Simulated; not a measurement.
# TlBi2: relaxation of cell and atoms with PBEsol

TlBi2:

```
Bi Tl
1.0
     5.70866    0.00000    0.00000
    -2.85433    4.94385    0.00000
     0.00000    0.00000    3.39376
Bi Tl
2 1
Direct
  0.33333 0.66667 0.50000
  0.66667 0.33333 0.50000
  0.00000 0.00000 0.00000
```

The cell is a database's computed one.

| Property | Result |
| --- | --- |
| Program | unnamed code |
| Task | relaxation of cell and atoms |
| Functional | PBEsol |
| Potentials or basis | built-in PAW |
| Cutoff | 420 eV (not typed: the program's choice for these potentials) |
| k mesh | 6 × 6 × 8 |
| Occupations | fermi-dirac, width 0.05 eV |
| Spin | no spin polarisation |
| Target pressure | 2 GPa |
| Target pressure (GPa) | 2 |

The relaxed volume is 29.40 Å³/atom and the relaxed cell is a = 5.551 Å, b = 5.551 Å, c = 3.306 Å, α = 90.00°, β = 90.00°, γ = 120.00°. The space group after relaxing (to 0.05 Å) is P6/mmm (No. 191), the energy change on relaxing (the enthalpy is what falls) is -1.7 meV/atom and the ionic steps are 5. The pressure after relaxing is 2.0 GPa and the band gap on the k mesh is none (metal or under the smearing width).

Step by step:
```tsv
step	energy change (eV)	largest force (eV/Å)	volume (Å³)
1	0.0000	0.0000	95.78
2	0.0258	0.0000	86.28
3	-0.0101	0.0000	88.52
4	-0.0066	0.0000	88.21
5	-0.0051	0.0000	88.21
```

Final structure:
```yaml
crystal:
  lattice:
    - [5.55073, 0.00000, 0.00000]
    - [-2.77537, 4.80707, 0.00000]
    - [0.00000, 0.00000, 3.30602]
  atoms:
    - { symbol: Bi, position: [0.33333, 0.66667, 0.50000] }
    - { symbol: Bi, position: [0.66667, 0.33333, 0.50000] }
    - { symbol: Tl, position: [0.00000, 0.00000, 0.00000] }
```

Levels at points of the mesh, in eV from the Fermi level:
```csv
k point,band 18,band 19,band 20,band 21,band 22,band 23,band 24,band 25,band 26
"(0.00, 0.00, 0.00)",-6.24,-3.61,-3.61,-2.32,-2.32,2.14,5.77,6.56,6.97
"(0.00, 0.00, -0.50)",-6.66,-2.09,-2.08,-2.06,-2.06,-0.56,1.36,1.36,1.78
"(0.00, -0.50, 0.00)",-7.63,-5.06,-0.56,-0.16,1.80,2.82,3.38,3.41,4.16
"(0.00, -0.50, -0.50)",-5.26,-4.75,-3.02,-2.78,-2.60,0.96,2.31,2.47,3.44
```

It took 6.6 s on 2 threads of Intel(R) Xeon(R) 6975P-C (Granite Rapids), on a shared host, peak memory 0.49 GiB.

Caveat: the plane-wave basis is chosen anew once the cell has moved, so the energies of steps on either side of that aren't comparable; spin-orbit coupling is left out, which moves the levels of the heavy elements; the PAW data sets come from PBE, with cores solved anew for the run's functional, which leaves a small shift of forces and pressure.
